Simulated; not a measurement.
# NiTe2 (P-3m1): equation of state

The task here is to estimate one member of a computed series from the others.

The COD entry's cell or inner coordinates are ideal or old and differ from later refinements, so a difference from it is no clean test against experiment.

Program: an electronic-structure code. Level of theory: DFT PBE, scalar-relativistic, plane waves, PAW. These are calculated values, not measurements.

The runs add the D3(BJ) dispersion term to the functional named.

**The system as given**

Symmetry: P-3m1, No. 164, trigonal system. The conventional cell has a = 3.841 Å, b = 3.841 Å, c = 5.114 Å, α = 90.00°, β = 90.00°, γ = 120.00°. Around Ni (site symmetry -3m) lie 6 Te at 2.58 Å. Te (site symmetry 3m) has 3 Ni at 2.58 Å as nearest neighbours.

Structure file:

```cif
data_structure
_symmetry_space_group_name_H-M 'P 1'
_symmetry_Int_Tables_number 1
_cell_length_a 3.8413
_cell_length_b 3.8413
_cell_length_c 5.1138
_cell_angle_alpha 90.000
_cell_angle_beta 90.000
_cell_angle_gamma 120.000
_cell_volume 65.35
loop_
_atom_site_label
_atom_site_type_symbol
_atom_site_fract_x
_atom_site_fract_y
_atom_site_fract_z
_atom_site_occupancy
Ni1 Ni 0.00000 0.00000 0.00000 1
Te1 Te 0.33333 0.66667 0.25606 1
Te2 Te 0.66667 0.33333 0.74394 1
```

This cell comes from an earlier session at PBE: 21.783 Å³/atom at 0.00 GPa, on a 10×10×8 mesh.

Volume factors to run: 0.980, 1.020, 0.960, 1.040.

The first run:

input.yaml

```yaml
crystal:
  lattice:
    - [3.81553874, 0.0, 0.0]
    - [-1.90776937, 3.3043534779, 0.0]
    - [0.0, 0.0, 5.0794524043]
  atoms:
    - { symbol: Ni, position: [0.0, 0.0, 0.0] }
    - { symbol: Te, position: [0.3333333333, 0.6666666667, 0.2560598783] }
    - { symbol: Te, position: [0.6666666667, 0.3333333333, 0.7439401217] }
basis:
  ecutwfc: 420
  ecutrho_ratio: 4
kpoints:
  mp_grid: { grid: [10, 10, 8] }
hamiltonian:
  xc: pbe
  dispersion: d3bj
scf:
  occupations: { method: gaussian, width: 0.05 }
output:
  forces: true
  stress: true
  eigenvalues: true
relax:
  f_tol: 0.01
  max_steps: 40
  cell: { stress_tol: 0.1, fix: [volume] }
```

Run with:

```sh
dft run input.yaml --threads 4 --pin off --max-ram 10240MiB --backend cpu --events-out ev --progress --plain --runs-dir out
```

Among the steps run: Volume × 0.980; Scaling the volume by 1.020; At 0.960 of the relaxed volume; At 1.040 of the relaxed volume.

One table of the session follows, with a row left open; its other results are not shown here.

| volume (Å³/atom) | energy (meV/atom) | pressure (GPa) |
| --- | --- | --- |
| 20.911 | 8.39 | 3.27 |
| 21.347 | ? | ? |
| 21.783 | 0.00 | 0.00 |
| 22.218 | 1.79 | -1.27 |
| 22.654 | 6.74 | -2.36 |

Estimate the missing values for volume (Å³/atom) = 21.347.

Worked estimate for «energy (meV/atom)». A straight line through the neighbours (20.911, 8.39) and (21.783, 0.00) gives 8.39 + (0.00 − 8.39) × (21.347 − 20.911) / (21.783 − 20.911) = 4.20; a parabola fitted to 3 rows on both sides gives 2.20.

As computed: energy (meV/atom): 1.95; pressure (GPa): 1.50. In «energy (meV/atom)» the line misses by +2.25 and the parabola by +0.25.

volume (Å³/atom), energy (meV/atom) and a bar:
```
    20.91        8.4 ##############################
    21.35        1.9 #######
    21.78        0.0 
    22.22        1.8 ######
    22.65        6.7 ########################
```

Limits of these values: Spin–orbit coupling is left out, though the cell holds Te; it can open a gap where p bands cross.

Wall times with 3 atoms in the input, where recorded: PBE+D3(BJ) fixed-volume relaxation (4 runs), 5.7 to 7 s each; PBE+D3(BJ) single point, 10 s. They ran on 4 threads of Intel Xeon Platinum 8559C (Emerald Rapids). The times give a sense of scale, and aren't a controlled comparison. The hosts were shared, so the times are rough. The program was a development build.
